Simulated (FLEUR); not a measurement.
# HfPbO3 (Pm-3m) in FLEUR: band structure with LDA

Aim: the band structure of HfPbO3 with LDA.

Program: FLEUR MaX-R8.1 (later development tree). These are calculated values, not measurements. Logs are shortened: lines on timing, memory, paths and dates and some standing lists are left out, and cuts for length are marked.

**1. The structure**

The structure is cubic, space group Pm-3m (No. 221). The conventional cell has a = 4.155 Å, b = 4.155 Å, c = 4.155 Å, α = 90.00°, β = 90.00°, γ = 90.00°. Pb (site symmetry m-3m) has 12 O at 2.94 Å as nearest neighbours. Hf (site symmetry m-3m) has 6 O at 2.08 Å as nearest neighbours. O (site symmetry 4/mmm) is surrounded by 2 Hf at 2.08 Å.

The cell comes from a database or a generator and needn't be the stable form of this composition.

**2. Band structure, LDA**

Contents of inp.xml:

```xml
<?xml version="1.0" encoding="UTF-8" standalone="no"?>
<fleurInput fleurInputVersion="0.39">
   <comment>
      HfPbO3                                                                                              
   </comment>
   <calculationSetup>
      <cutoffs Kmax="5.18" Gmax="16.1" GmaxXC="16.1" numbands="0"/>
      <scfLoop itmax="60" minDistance="0.00001" maxIterBroyd="15" imix="Anderson" alpha="0.05" precondParam="0.0" spinf="2.0" sdNocoIR="T"/>
      <coreElectrons ctail="T" frcor="F" kcrel="0" coretail_lmax="0"/>
      <xcFunctional name="vwn" relativisticCorrections="F"/>
      <magnetism jspins="1"/>
      <soc l_soc="F" theta="0.0" phi="0.0" spav="F"/>
      <expertModes spex="0" secvar="F"/>
      <geometryOptimization l_f="F" forcealpha="1.0" forcemix="BFGS" epsdisp="0.00001" epsforce="0.00001"/>
      <ldaU l_linMix="F" mixParam="0.05" spinf="1.0"/>
   </calculationSetup>
   <cell>
      <bzIntegration valenceElectrons="64.0" mode="hist" fermiSmearingEnergy="0.00183747">
         <kPointListSelection listName="default-1"/>
         <!-- k-points included here -->
         <xi:include xmlns:xi="http://www.w3.org/2001/XInclude" href="kpts.xml"> </xi:include>
      </bzIntegration>
      <!-- symmetry operations included here -->
      <xi:include xmlns:xi="http://www.w3.org/2001/XInclude" href="sym.xml"> </xi:include>
[... 52 lines left out ...]
         <lo type="SCLO" l="2" n="3" eDeriv="2"/>
      </species>
   </atomSpecies>
   <atomGroups>
      <atomGroup species="Lead (Pb)">
         <relPos label="                   1">.0000000000 .0000000000 .0000000000</relPos>
         <force calculate="T" relaxXYZ="TTT"/>
      </atomGroup>
      <atomGroup species="Hafnium (Hf)">
         <relPos label="                   2">1.000/2.000 1.000/2.000 1.000/2.000</relPos>
         <force calculate="T" relaxXYZ="TTT"/>
      </atomGroup>
      <atomGroup species="Oxygen (O)">
         <relPos label="                   3">1.000/2.000 1.000/2.000 .0000000000</relPos>
         <relPos label="                   4">1.000/2.000 .0000000000 1.000/2.000</relPos>
         <relPos label="                   5">.0000000000 1.000/2.000 1.000/2.000</relPos>
         <force calculate="T" relaxXYZ="TTT"/>
      </atomGroup>
   </atomGroups>
   <output dos="F" band="F" slice="F">
      <checks vchk="F" cdinf="F"/>
      <bandDOS minEnergy="-.5*Htr" maxEnergy="0.5*Htr" sigma="0.015" storeEVData="T"/>
      <vacuumDOS vacdos="F" integ="F" star="F" nstars="0" locx1="0.0" locy1="0.0" locx2="0.0" locy2="0.0" nstm="0" tworkf="0.0"/>
      <unfoldingBand unfoldBand="F" supercellX="1" supercellY="1" supercellZ="1"/>
      <plotting iplot="0" polar="F">
         <plot TwoD="T" vec1="  1.0  0.0  0.0" vec2="  0.0  1.0  0.0" vec3="  0.0  0.0  1.0" zero="  0.0  0.0  0.0" file="plot"/>
      </plotting>
      <chargeDensitySlicing numkpt="0" minEigenval="0.0" maxEigenval="0.0" nnne="0" pallst="F"/>
      <specialOutput eonly="F"/>
      <moessbauerParams electricFieldGradient="T" isomerShift="T" coreHyperfine="T" valenceHyperfine="T"/>
      <magneticCircularDichroism mcd="F" energyLo="-10.0" energyUp="0.0"/>
   </output>
  <!-- We include the file relax.xml here to enable relaxations (see documentation) -->
  <xi:include xmlns:xi="http://www.w3.org/2001/XInclude" href="relax.xml"> <xi:fallback/> </xi:include>
</fleurInput>
```

Contents of crystal.txt:

```
HfPbO3
&input cartesian=F /
4.1554810000  0.0000000000  0.0000000000
0.0000000000  4.1554810000  0.0000000000
0.0000000000  0.0000000000  4.1554810000
1.8897261246
1.0 1.0 1.0

5
82 0.0000000000  0.0000000000  0.0000000000
72 0.5000000000  0.5000000000  0.5000000000
8 0.5000000000  0.5000000000  0.0000000000
8 0.5000000000  0.0000000000  0.5000000000
8 0.0000000000  0.5000000000  0.5000000000

&kpt div1=7 div2=7 div3=7 gamma=T /
```

Contents of inp.xml (bands):

```
<?xml version="1.0" encoding="UTF-8" standalone="no"?>
<fleurInput fleurInputVersion="0.39">
   <comment>
      HfPbO3                                                                                              
   </comment>
   <calculationSetup>
      <cutoffs Kmax="5.18" Gmax="16.1" GmaxXC="16.1" numbands="0"/>
      <scfLoop itmax="60" minDistance="0.00001" maxIterBroyd="15" imix="Anderson" alpha="0.05" precondParam="0.0" spinf="2.0" sdNocoIR="T"/>
      <coreElectrons ctail="T" frcor="F" kcrel="0" coretail_lmax="0"/>
      <xcFunctional name="vwn" relativisticCorrections="F"/>
      <magnetism jspins="1"/>
      <soc l_soc="F" theta="0.0" phi="0.0" spav="F"/>
      <expertModes spex="0" secvar="F"/>
      <geometryOptimization l_f="F" forcealpha="1.0" forcemix="BFGS" epsdisp="0.00001" epsforce="0.00001"/>
      <ldaU l_linMix="F" mixParam="0.05" spinf="1.0"/>
   </calculationSetup>
   <cell>
      <bzIntegration valenceElectrons="64.0" mode="hist" fermiSmearingEnergy="0.00183747">
         <kPointListSelection listName="path-1"/>
         <!-- k-points included here -->
         <xi:include xmlns:xi="http://www.w3.org/2001/XInclude" href="kpts.xml"> </xi:include>
      </bzIntegration>
      <!-- symmetry operations included here -->
      <xi:include xmlns:xi="http://www.w3.org/2001/XInclude" href="sym.xml"> </xi:include>
      <bulkLattice scale="1.0">
         <bravaisMatrix>
[... 51 lines left out ...]
      </species>
   </atomSpecies>
   <atomGroups>
      <atomGroup species="Lead (Pb)">
         <relPos label="                   1">.0000000000 .0000000000 .0000000000</relPos>
         <force calculate="T" relaxXYZ="TTT"/>
      </atomGroup>
      <atomGroup species="Hafnium (Hf)">
         <relPos label="                   2">1.000/2.000 1.000/2.000 1.000/2.000</relPos>
         <force calculate="T" relaxXYZ="TTT"/>
      </atomGroup>
      <atomGroup species="Oxygen (O)">
         <relPos label="                   3">1.000/2.000 1.000/2.000 .0000000000</relPos>
         <relPos label="                   4">1.000/2.000 .0000000000 1.000/2.000</relPos>
         <relPos label="                   5">.0000000000 1.000/2.000 1.000/2.000</relPos>
         <force calculate="T" relaxXYZ="TTT"/>
      </atomGroup>
   </atomGroups>
   <output dos="F" band="T" slice="F">
      <checks vchk="F" cdinf="F"/>
      <bandDOS minEnergy="-.5*Htr" maxEnergy="0.5*Htr" sigma="0.015" storeEVData="T"/>
      <vacuumDOS vacdos="F" integ="F" star="F" nstars="0" locx1="0.0" locy1="0.0" locx2="0.0" locy2="0.0" nstm="0" tworkf="0.0"/>
      <unfoldingBand unfoldBand="F" supercellX="1" supercellY="1" supercellZ="1"/>
      <plotting iplot="0" polar="F">
         <plot TwoD="T" vec1="  1.0  0.0  0.0" vec2="  0.0  1.0  0.0" vec3="  0.0  0.0  1.0" zero="  0.0  0.0  0.0" file="plot"/>
      </plotting>
      <chargeDensitySlicing numkpt="0" minEigenval="0.0" maxEigenval="0.0" nnne="0" pallst="F"/>
      <specialOutput eonly="F"/>
      <moessbauerParams electricFieldGradient="T" isomerShift="T" coreHyperfine="T" valenceHyperfine="T"/>
      <magneticCircularDichroism mcd="F" energyLo="-10.0" energyUp="0.0"/>
   </output>
  <!-- We include the file relax.xml here to enable relaxations (see documentation) -->
  <xi:include xmlns:xi="http://www.w3.org/2001/XInclude" href="relax.xml"> <xi:fallback/> </xi:include>
</fleurInput>
```

Potentials or basis: all-electron, FLAPW.

Started as:

```sh
$ inpgen -f crystal.txt -profile fastHighL
$ # inp.xml edited to the form shown
$ fleur_MPI -warn_only
$ fleur_MPI -warn_only   # second run, on inp.xml (bands)
```

The log of the run:

```text
Welcome to FLEUR        (www.flapw.de)
      MaX-Release 8.1          (www.max-centre.eu)

 ========== k-point set info ==========
 Selected k-point list: default-1
 k-point list type: mesh
 7 x 7 x 7
 Number of k points: 20

 ------------Calculation Setup---------------------------
 Number of MPI-tasks      :            1
 Number of PE/node        :            1
 Number of OMP-threads    :            1
 Most efficient MPI parallelization for:
           1           2           4           5          10          20
 Additional eigenvalue parallelization possible
 Number of basis functions:         1322
 Approximate size of matrices (H+S) per k-point:         0.026 GB
 --------------------------------------------------------
************FLEUR-Warning*****************
Error message: core-state search did not converge within the iteration limit; Continue with best solution found?
Error occurred in subroutine: differ
Hint: n=2 l=0 j=0.50000 state of atom with Z=8: achieved |de|=6.4171E-06, target=1.0000E-07. A finer radial mesh (smaller logIncrement / more gridPoints) may help reach full convergence.
Error from PE:0/1
*****************************************
************FLEUR-Warning*****************
Error message: core-state search did not converge within the iteration limit; Continue with best solution found?
Error occurred in subroutine: differ
Hint: n=2 l=0 j=0.50000 state of atom with Z=8: achieved |de|=6.4171E-06, target=1.0000E-07. A finer radial mesh (smaller logIncrement / more gridPoints) may help reach full convergence.
Error from PE:0/1
*****************************************
 Iteration:     1   Distance:      23.37516075 me/bohr^3
 Iteration:     2   Distance:      19.73594174 me/bohr^3
 Iteration:     3   Distance:       8.48078062 me/bohr^3
 Iteration:     4   Distance:       8.32559074 me/bohr^3
 Iteration:     5   Distance:       2.92338929 me/bohr^3
 Iteration:     6   Distance:       0.66414420 me/bohr^3
 Iteration:     7   Distance:       0.84375631 me/bohr^3
 Iteration:     8   Distance:       0.16552954 me/bohr^3
 Iteration:     9   Distance:       0.10135234 me/bohr^3
 Iteration:    10   Distance:       0.04950046 me/bohr^3
 Iteration:    11   Distance:       0.01454793 me/bohr^3
 Iteration:    12   Distance:       0.00974966 me/bohr^3
 Iteration:    13   Distance:       0.00303651 me/bohr^3
 Iteration:    14   Distance:       0.00036362 me/bohr^3
 Iteration:    15   Distance:       0.00018150 me/bohr^3
 Iteration:    16   Distance:       0.00017016 me/bohr^3
 Iteration:    17   Distance:       0.00006795 me/bohr^3
 Iteration:    18   Distance:       0.00002789 me/bohr^3
 Iteration:    19   Distance:       0.00000448 me/bohr^3

 ********************************************************************
 Run finished successfully
 Stop message:
   all done
 ********************************************************************
```

Run time: 6.2 min. Hardware: 1 thread of Arm Neoverse V2, shared host; peak memory 0.13 GiB.

What came out:

```
Free energy                                           : -985884.3108 eV
Band gap on the k mesh                                : 2.59 eV, indirect (least direct gap 2.73 eV)
Band gap along the path                               : 2.30 eV, indirect (least direct gap 2.36 eV)
Valence electrons inside the program's atomic spheres : Pb 17.65; Hf 23.05; O 4.43 (radii Pb 2.61, Hf 2.25, O 1.39 bohr)
```

Levels at the corners of the path, in eV from the valence-band top:
```tsv
point	band 30	band 31	band 32	band 33	band 34	band 35
Γ	-0.38	-0.38	-0.38	4.07	4.07	4.07
X	-0.42	-0.42	-0.06	2.30	4.13	5.10
M	-1.61	-0.97	0.00	4.25	4.38	4.38
Γ	-0.38	-0.38	-0.38	4.07	4.07	4.07
R	-0.02	-0.02	-0.02	5.63	5.63	5.63
X	-0.42	-0.42	-0.06	2.30	4.13	5.10
M	-1.61	-0.97	0.00	4.25	4.38	4.38
R	-0.02	-0.02	-0.02	5.63	5.63	5.63
```

Core levels (eV from the Fermi level):
| atom | levels |
| --- | --- |
| 1 Pb | 1s1/2 -87908.6, 2s1/2 -15707.0, 2p1/2 -15086.7, 2p3/2 -12898.9, 3s1/2 -3765.7, 3p1/2 -3485.4, 3p3/2 -2997.4, 4s1/2 -847.7, 3d3/2 -2535.6, 3d5/2 -2431.7, 4p1/2 -726.4, 4p3/2 -606.7, 4d3/2 -409.0, 4d5/2 -386.6, 4f5/2 -130.4, 4f7/2 -125.3, 5s1/2 -138.4 |
| 2 Hf | 1s1/2 -65138.2, 2s1/2 -11128.0, 2p1/2 -10630.7, 2p3/2 -9440.1, 3s1/2 -2529.2, 3p1/2 -2308.4, 3p3/2 -2053.3, 4s1/2 -503.0, 3d3/2 -1678.5, 3d5/2 -1622.8, 4p1/2 -412.5, 4p3/2 -353.9, 4d3/2 -205.1, 4d5/2 -194.4 |
| 3 O | 1s1/2 -499.8 |
| 4 O | 1s1/2 -499.8 |
| 5 O | 1s1/2 -499.8 |

Caveat: spin-orbit coupling is left out, which as a rule narrows the gap of such compounds by several tenths of an eV; the mesh misses the band edges, which the band path finds closer together.
